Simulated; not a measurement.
Crystal: Zr.

```
Zr
1.0
     3.23200    0.00000    0.00000
    -1.61600    2.79899    0.00000
     0.00000    0.00000    5.14700
Zr
2
Direct
  0.66667 0.33333 0.75000
  0.33333 0.66667 0.25000
```

| Property | Result |
| --- | --- |
| Program | unnamed code |
| Task | relaxation of cell and atoms |
| Functional | RPBE |
| Dispersion | D3(BJ) |
| Potentials or basis | all-electron LAPW, scalar-relativistic |
| Basis error allowed | 0.001 eV/atom |
| k mesh | 9 × 9 × 5 |
| Occupations | fermi-dirac, width 0.05 eV |
| Spin | no spin polarisation |

At the start: volume 23.28 Å³/atom.

Q: Where does the relaxation end?

A: Over 6 steps the energy falls by 631.9 meV/atom and the volume is 17.43 Å³/atom (-25.1 %); space group P6_3/mmc (No. 194, to 0.05 Å).

Step by step:
| step | energy change (eV) | largest force (eV/Å) | volume (Å³) |
| --- | --- | --- | --- |
| 1 | 0.0000 | 0.0000 | 46.56 |
| 2 | -0.9353 | 0.0000 | 40.20 |
| 3 | -1.2603 | 0.0000 | 35.03 |
| 4 | -1.2638 | 0.0000 | 34.87 |
| 5 | -1.2639 | 0.0000 | 34.86 |
| 6 | -1.2639 | 0.0000 | 34.86 |

Final structure:
```yaml
crystal:
  lattice:
    - [2.89506, 0.00000, 0.00000]
    - [-1.44753, 2.50720, 0.00000]
    - [0.00000, 0.00000, 4.80266]
  atoms:
    - { symbol: Zr, position: [0.66667, 0.33333, 0.75000] }
    - { symbol: Zr, position: [0.33333, 0.66667, 0.25000] }
```

Caveat: the volume moved by over 15 %; the volume moved by -25 % from the deposited cell, more than functionals usually miss.

Time and hardware: the RPBE+D3(BJ) cell relaxation behind this (2 atoms in its input) took 30 s (wall time) on one thread of Arm Neoverse V1, with a peak memory of 0.3 GiB. The command was `dft run input.yaml --threads 1 --pin off --max-ram 3072MiB --backend cpu --events-out ev --progress --plain --runs-dir out`. The host was shared, and the program was a development build.
